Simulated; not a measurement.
**SeO2 — quadrupolar parameters**

The cell is a Materials Project structure (computed, not necessarily an observed phase).

```cif
data_SeO2
_symmetry_space_group_name_H-M 'Pbam'
_symmetry_Int_Tables_number 55
_cell_length_a 8.6763
_cell_length_b 8.7726
_cell_length_c 5.2078
_cell_angle_alpha 90.000
_cell_angle_beta 90.000
_cell_angle_gamma 90.000
loop_
_atom_site_label
_atom_site_type_symbol
_atom_site_symmetry_multiplicity
_atom_site_Wyckoff_symbol
_atom_site_fract_x
_atom_site_fract_y
_atom_site_fract_z
Se1 Se 4 g 0.7812 0.8644 0.0000
Se3 Se 4 h 0.8773 0.2133 0.5000
O9 O 4 h 0.0651 0.1829 0.5000
O10 O 4 g 0.6791 0.5477 0.0000
O11 O 8 i 0.8699 0.3605 0.2498
```

One atom of each set is listed.

Method: Kohn–Sham DFT, r2SCAN, plane waves and PAW, scalar-relativistic, 500 eV cutoff, Γ-centred 3×3×4 k-points, Fermi–Dirac smearing 0.02 eV.

C_Q = eQV_zz/h, which is 24.18 MHz for Q = 1 b and V_zz = 10²¹ V/m²; η = (V_xx − V_yy)/V_zz. ν_Q = 3|C_Q|/[2I(2I − 1)].

¹⁷O: I = 5/2, Q = -25.58 mb. Quadrupole moments are those of Pyykkö's year-2017 table.

```tsv
site	atoms	first shell	C_Q (MHz)	η	ν_Q (MHz)
O9	4	1 Se at 1.65 Å	-8.79	0.25	1.32
O10	4	1 Se at 1.64 Å	-8.78	0.24	1.32
O11	8	2 Se at 1.84–1.85 Å, angle 123°	-9.42	0.93	1.41
```

At O9 and O10 V_zz points along its bond to Se (within 4°) in each case.

Se has no stable isotope with a ground-state quadrupole moment in the table, so these sites are left out.

At this cell the r2SCAN pressure is -6 GPa, so with r2SCAN the cell would shrink if it were relaxed. The entry's cell may itself be off. The largest force is 1.1 eV/Å, so the atoms aren't at the calculated equilibrium and relaxing them would move these values.

Run time: the run behind this (24 atoms in its input) needed 2.8 min (wall time) on one thread of Arm Neoverse V1. Command: `dft run input.yaml --threads 1 --pin off --max-ram 2560MiB --backend cpu --events-out ev --progress --plain --runs-dir out`. The host was shared, and the program was a development build.
